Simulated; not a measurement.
Runs of the program on CaHCl. Symmetry: P4/nmm, No. 129, tetragonal system. Conventional cell: a = 3.851 Å, b = 3.851 Å, c = 6.861 Å, α = 90.00°, β = 90.00°, γ = 90.00°. Ca (site symmetry 4mm) is surrounded by 4 H at 2.17 Å. Around Cl (site symmetry 4mm) lie 4 H at 2.84 Å and 5 Ca at 2.93 to 3.09 Å. Around H (site symmetry -4m2) lie 4 Ca at 2.17 Å.

| task | level | cell | cutoff (eV) | points for each segment of the path | gap on the mesh (eV) | pressure (GPa) | relaxed volume (Å³/atom) | largest force (eV/Å) |
| --- | --- | --- | --- | --- | --- | --- | --- | --- |
| relaxation of cell and atoms | PBE | relaxed | 420 | - | 3.90 | 0.0 | 18.07 | 0.01 |
| relaxation of cell and atoms | PBEsol | relaxed | 420 | - | 3.61 | 0.0 | (b) | - |
| band structure | r2SCAN | as given | 500 | 14 | (c) | 3.2 | - | 1.21 |
| relaxation of cell and atoms | r2SCAN | relaxed | 500 | - | (a) | 0.0 | 16.68 | - |
| relaxation of cell and atoms | LDA | relaxed | 420 | - | 3.42 | 0.0 | 15.26 | 0.01 |

Alike in all rows: potentials or basis built-in PAW; no spin polarisation; k mesh 7 × 7 × 4; smearing fermi-dirac 0.05 eV.

Fill in the values left out.

(a) 4.25; (b) 16.04; (c) 4.87.

Caveats: odd divisions of the mesh miss points on the zone boundary, where band edges often lie, so the gap on the mesh can be too wide (some runs); the plane-wave basis is chosen anew once the cell has moved, so the energies of steps on either side of that aren't comparable (some runs); the PAW data sets come from PBE, with cores solved anew for the run's functional, which leaves a small shift of forces and pressure (some runs); forces of over 1 eV/Å show positions far from the minimum, so gaps and moduli don't describe the material at rest (some runs).

A k mesh can miss the band edges.

Wall times with 6 atoms in the input: LDA cell relaxation, 24 s; PBEsol cell relaxation, 24 s; r2SCAN band structure, 28 s; r2SCAN cell relaxation, 55 s; PBE cell relaxation, 57 s. They ran on one thread of Intel Xeon at 2.3 GHz. Launch command: `dft run input.yaml --threads 1 --pin off --max-ram 3584MiB --backend cpu --events-out ev --progress --plain --runs-dir out`. The times give a sense of scale, and aren't a controlled comparison. The hosts were shared, so the times are rough. The program was a development build.
